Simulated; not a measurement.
**MgSiH$_{2}$O$_{4}$: what symmetry allows forces and stress to be**

```yaml
crystal:
  lattice:
    - [4.55020, 0.00000, -0.08670]
    - [0.00000, 2.98778, 0.00000]
    - [-0.38964, 0.00000, 4.95161]
  atoms:
    - { symbol: Mg, position: [0.50018, 0.50000, 0.45587] }
    - { symbol: Si, position: [0.99001, 0.00000, 0.96873] }
    - { symbol: H, position: [0.98723, 0.00000, 0.52231] }
    - { symbol: H, position: [0.46862, 0.50000, 0.94382] }
    - { symbol: O, position: [0.29202, 0.00000, 0.29463] }
    - { symbol: O, position: [0.20891, 0.50000, 0.94513] }
    - { symbol: O, position: [0.81438, 0.00000, 0.71030] }
    - { symbol: O, position: [0.73015, 0.50000, 0.05902] }
```

Level of theory: DFT PBE, scalar-relativistic, plane waves, PAW.

Plane waves to 420 eV, a k mesh through Γ of 6×8×6 on the computed 8-atom cell and Gaussian smearing (0.02 eV); no spin polarisation.

This distorted cell has space group Pm, with 2 operations.

Without a calculation: in which directions can each atom feel a force?

A force must be left unchanged by every operation that keeps its atom in place, so it lies in the space that those operations leave fixed. Atoms that the group maps onto each other feel forces of one size.
```tsv
atom	site symmetry	operations at the site	equivalent to atom	allowed force (Cartesian)
Mg1	m	2	1	in the plane normal to (0.00, 1.00, 0.00)
Si2	m	2	2	in the plane normal to (0.00, 1.00, 0.00)
H3	m	2	3	in the plane normal to (0.00, 1.00, 0.00)
H4	m	2	4	in the plane normal to (0.00, 1.00, 0.00)
O5	m	2	5	in the plane normal to (0.00, 1.00, 0.00)
O6	m	2	6	in the plane normal to (0.00, 1.00, 0.00)
O7	m	2	7	in the plane normal to (0.00, 1.00, 0.00)
O8	m	2	8	in the plane normal to (0.00, 1.00, 0.00)
```

That leaves 16 independent force components of 24, tied by 2 conditions that the forces sum to zero, so 14 remain. A relaxation in this cell that keeps the symmetry moves the atoms in these directions alone.

And the stress tensor?

It must be invariant under the point group, which leaves 4 independent components: yz, xy vanish.

Do the computed values obey this?

Yes. Forces (eV/Å):
```
Mg1   0.691   0.000  -0.538
Si2   5.368   0.000  12.461
H3   -0.861   0.000   1.545
H4   -0.158   0.000   1.787
O5   -3.404   0.000   2.383
O6    0.755   0.000  -4.187
O7   -3.456   0.000 -15.600
O8    1.064   0.000   2.149
```

Stress (GPa, compression positive, xx yy zz yz xz xy): -5.03 -0.30 30.43 0.00 16.43 0.00. The program imposes the same operations on density, forces and stress, so this confirms the analysis and is no independent test of the calculation.

Some atoms are far too close here, so the PAW spheres overlap strongly and the numbers are rough.

Cost: 1 run of about 0.39 core-minutes, on Intel Xeon Platinum 8259CL (Skylake/Cascade Lake) (shared hosts).